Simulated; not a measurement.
**InAs: what symmetry allows forces and stress to be**

```yaml
crystal:
  lattice:
    - [4.40724, 0.15922, -0.05601]
    - [-2.06573, 3.57797, 0.00000]
    - [-0.09208, -0.05317, 7.49249]
  atoms:
    - { symbol: In, position: [0.66609, 0.33304, 0.51438] }
    - { symbol: In, position: [0.32921, 0.66461, 0.96904] }
    - { symbol: As, position: [0.68697, 0.34348, 0.89521] }
    - { symbol: As, position: [0.31773, 0.65886, 0.37237] }
```

Level of theory: DFT PBEsol, scalar-relativistic, plane waves, PAW.

Plane waves to 420 eV, a k mesh through Γ of 10×10×6 on the computed 4-atom cell and Gaussian smearing (0.10 eV); no spin polarisation.

This distorted cell has space group Cm, with 2 operations.

Task: Without a calculation: in which directions can each atom feel a force?

Result: A force must be left unchanged by every operation that keeps its atom in place, so it lies in the space that those operations leave fixed. Atoms that the group maps onto each other feel forces of one size.
| atom | site symmetry | operations at the site | equivalent to atom | allowed force (Cartesian) |
| --- | --- | --- | --- | --- |
| In1 | m | 2 | 1 | in the plane normal to (-0.50, 0.87, 0.00) |
| In2 | m | 2 | 2 | in the plane normal to (-0.50, 0.87, 0.00) |
| As3 | m | 2 | 3 | in the plane normal to (-0.50, 0.87, 0.00) |
| As4 | m | 2 | 4 | in the plane normal to (-0.50, 0.87, 0.00) |

That leaves 8 independent force components of 12, tied by 2 conditions that the forces sum to zero, so 6 remain. A relaxation in this cell that keeps the symmetry moves the atoms in these directions alone.

Task: And the stress tensor?

Result: It must be invariant under the point group, which leaves 4 independent components. Linear relations between components hold in this frame.

Task: Do the computed values obey this?

Result: Yes. Forces (eV/Å):
```
In1  0.128  0.074 -0.348
In2  0.217  0.125  1.432
As3 -0.217 -0.125 -1.167
As4 -0.128 -0.074  0.084
```

Stress (GPa, compression positive, xx yy zz yz xz xy): -0.71 1.32 -6.59 0.36 0.62 -1.76. The program imposes the same operations on density, forces and stress, so this confirms the analysis and is no independent test of the calculation.

This wurtzite form isn't the usual stable structure of the compound.

Run time: the PBEsol single point behind this (4 atoms in its input) took 2.5 min on one thread (processor not recorded). Launch command: `dft run input.yaml --threads 1 --pin off --max-ram 1331MiB --backend cpu --events-out ev --progress --plain --runs-dir out`. The program was a development build.
